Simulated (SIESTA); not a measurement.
The system is ThS.

```
Th S
1.0
     0.00000    2.84100    2.84100
     2.84100    0.00000    2.84100
     2.84100    2.84100    0.00000
Th S
1 1
Direct
  0.00000 0.00000 0.00000
  0.50000 0.50000 0.50000
```

- Program: SIESTA 5.4.2
- Task: single point
- Functional: PBE
- Potentials or basis: PseudoDojo 0.4 standard with unnamed-code NC actinides (PBE files)
- Basis: DZP (energy shift 0.003 Ry; two zetas on semicore shells)
- Grid cutoff: 800 Ry
- Energy shift: 0.003 Ry
- k mesh: 8 × 8 × 8
- Occupations: fermi-dirac, width 0.05 eV
- Spin: no spin polarisation

On this cell: pressure 8.9 GPa; largest force zero by symmetry; band gap on the k mesh none (metal or under the smearing width).

The same run follows on a disturbed copy (atoms moved at random, drawn with an rms of 0.05 Å):

```
Th S
1.0
     0.00000    2.84100    2.84100
     2.84100    0.00000    2.84100
     2.84100    2.84100    0.00000
Th S
1 1
Direct
  0.99362 0.00872 0.98367
  0.51291 0.49464 0.49532
```

Task: What changes?

Result: The energy (extrapolated to zero smearing) moves by +22.4 meV/atom; pressure 9.6 GPa; largest force 1.008 eV/Å; band gap on the k mesh none (metal or under the smearing width).

Forces in eV/Å, atoms in the order of the input:
```
Th  -0.080  0.991  0.162
S    0.075 -0.992 -0.162
```

Stress tensor (GPa, compression positive):
```
 8.95  0.07  0.01
 0.07 10.66 -0.12
 0.01 -0.12  9.08
```

Caveats: short orbitals over semicore shells can move pressures by several GPa; the valence orbitals were made in a potential fitted to the semicore shell under them, which widens gaps by tenths of an eV or more; spin-orbit coupling is left out, which moves the levels of the heavy elements; the basis of atomic orbitals isn't converged, which shifts pressures, moduli and gaps.

Of two timed runs behind this (PBE single point; inputs of 2 atoms), the shorter took 93 s of wall time and the longer 94 s, on one thread of Arm Neoverse V1. Launch command of the longer: `siesta < ThS.fdf > ThS.out 2>&1`. The hosts were shared with other jobs, which can slow a run.
